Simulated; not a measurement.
**Equilibrium volume of LiBi by functional**

```cif
data_structure
_symmetry_space_group_name_H-M 'P 1'
_symmetry_Int_Tables_number 1
_cell_length_a 3.3206
_cell_length_b 3.3206
_cell_length_c 4.3198
_cell_angle_alpha 90.000
_cell_angle_beta 90.000
_cell_angle_gamma 90.000
_cell_volume 47.63
loop_
_atom_site_label
_atom_site_type_symbol
_atom_site_fract_x
_atom_site_fract_y
_atom_site_fract_z
_atom_site_occupancy
Li1 Li 0.50000 0.50000 0.50000 1
Bi1 Bi 0.00000 0.00000 0.00000 1
```

The runs use the primitive cell with vectors (3.321, 0.000, 0.000), (0.000, 3.321, 0.000), (0.000, 0.000, 4.320) Å, to which the k mesh refers.

The cell is the one relaxed in the Materials Project (mp-22902), not relaxed further here; entries there can be hypothetical.

No spin–orbit coupling, which matters for the heavy atoms here.

All-electron LAPW, scalar-relativistic.

Sampling and basis: a Γ-centred 10×10×8 k mesh, Fermi–Dirac smearing of 0.03 eV, basis error target 0.5 meV/atom, no spin polarisation.

With r²SCAN, a Birch–Murnaghan fit over five volumes gives V0 = 23.95 Å³/atom, B0 = 38.6 GPa and B0′ = 4.42. At the listed cell (23.82 Å³/atom) the functionals give these pressures:

| functional | P (GPa) |
| --- | --- |
| r²SCAN | 0.22 |
| LDA | -2.12 |
| PBEsol | -0.82 |
| PBE | 0.78 |

(1) Taking the stiffness at this cell, B = B0 + B0′P = 39.6 GPa, to hold for all functionals, estimate each one's zero-pressure volume for this shape.

## Answers

(1) Murnaghan's form from the cell, V0 = V (1 − B0′P/B)^(−1/B0′), gives LDA 22.70, PBEsol 23.35, PBE 24.31 Å³/atom, against 23.95 for r²SCAN; in length, LDA -1.8 %, PBEsol -0.8 %, PBE +0.5 % from r²SCAN. Each functional's own stiffness differs, by 20 to 30 % at times, and the shifts of volume are uncertain by as much.

Timing: 8 timed runs behind this (inputs of 2 atoms) took 12 to 36 s of wall time each (median 30 s), on one thread (processor not recorded). The program was a development build.
